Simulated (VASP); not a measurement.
# Equation of state in VASP: time against k-point mesh

VASP 6.6.1. In each row only this setting changes. Both runs of a row used the same kind of processor and as many cores (1 or 4 or 8) on a shared host; rows can differ in both.

| Material | Functional | Atoms | k-point mesh, loosest | Irreducible k points | Time (s) | k-point mesh, tightest | Irreducible k points | Time (s) | Ratio |
|---|---|---|---|---|---|---|---|---|---|
| BN (F-43m) | PBE | 2 | 4 × 4 × 4 | 8 | 7.8 | 16 × 16 × 16 | 145 | 27 | 3.4 |
| Sn (Immm) | RPBE | 1 | 5 × 5 × 5 | 27 | 7.1 | 17 × 17 × 17 | 729 | 30 | 4.2 |
| CdTe (F-43m) | PBEsol | 2 | 2 × 2 × 2 | 3 | 15 | 9 × 9 × 9 | 35 | 40 | 2.7 |
| K₂S (Fm-3m) | PBE | 3 | 2 × 2 × 2 | 3 | 16 | 8 × 8 × 8 | 29 | 47 | 2.9 |
| Ni (Fm-3m) | PBEsol | 1 | 6 × 6 × 6 | 16 | 25 | 21 × 21 × 21 | 286 | 69 | 2.8 |
| Pt (Fm-3m) | optB86b-vdW | 1 | 5 × 5 × 5 | 10 | 32 | 23 × 23 × 23 | 364 | ? | ? |
| SiO₂ (P6_222) | PBE | 9 | 2 × 2 × 2 | 4 | 35 | 8 × 8 × 6 | 40 | 230 | 6.6 |
| GaN (P6_3mc) | r2SCAN | 4 | 3 × 3 × 2 | 6 | 58 | 13 × 13 × 7 | 84 | 239 | 4.1 |
| KTaO₃ (Pm-3m) | LDA | 5 | 2 × 2 × 2 | 4 | 75 | 9 × 9 × 9 | 35 | 517 | 6.9 |

About how long would the open run take?

It took 75 s, 2.3 times the time of the loosest run.

The tightest run takes 2.3 to 6.9 times as long as the loosest, 3.4 times in the median. These times include fixed costs, such as the start and steps that the setting doesn't touch.
